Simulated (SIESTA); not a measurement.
CrN:

```
Cr N
1.0
     0.00000    2.19986    2.19986
     2.19986    0.00000    2.19986
     2.19986    2.19986    0.00000
Cr N
1 1
Direct
  0.75000 0.75000 0.75000
  0.00000 0.00000 0.00000
```

The cell comes from a database or a generator and needn't be the stable form of this composition.

Base run:

| Item | Value |
| --- | --- |
| Program | SIESTA 5.4.2 |
| Functional | PBEsol |
| Potentials or basis | PseudoDojo 0.4 standard (PBEsol files) |
| Basis | DZP (energy shift 0.003 Ry; two zetas on semicore shells) |
| Grid cutoff | 800 Ry |
| Energy shift | 0.003 Ry |
| k mesh | 7 × 7 × 7 |
| Occupations | fermi-dirac, width 0.05 eV |
| Spin | collinear spin, ferromagnetic start |
| Starting moments | [3.0, 0.0] μB |

Its results: band gap on the k mesh none (metal or under the smearing width); pressure -7.9 GPa; net moment 1.92 μB per cell; site moments Cr +2.07; N -0.15 μB.

Problem. The run is repeated on the same cell with these changes: functional from PBEsol to LDA; potentials or basis from PseudoDojo 0.4 standard (PBEsol files) to PseudoDojo 0.4 standard (LDA files). What comes out?

Solution. Band gap on the k mesh none (metal or under the smearing width); pressure -15.5 GPa; net moment 1.78 μB per cell; site moments Cr +1.93; N -0.15 μB.

Caveats: the basis of atomic orbitals isn't converged, which shifts pressures, moduli and gaps; a cell with one magnetic atom can't hold antiferromagnetic order, which such compounds often take.

Wall-clock times with 2 atoms in the input: PBEsol band structure, 2.2 min; LDA band structure, 2.2 min. They ran on one thread of Arm Neoverse V1. Launch command of the longer: `siesta < CrN.fdf > CrN.out 2>&1`. This isn't a like-for-like benchmark. The hosts were shared, so the times are rough.
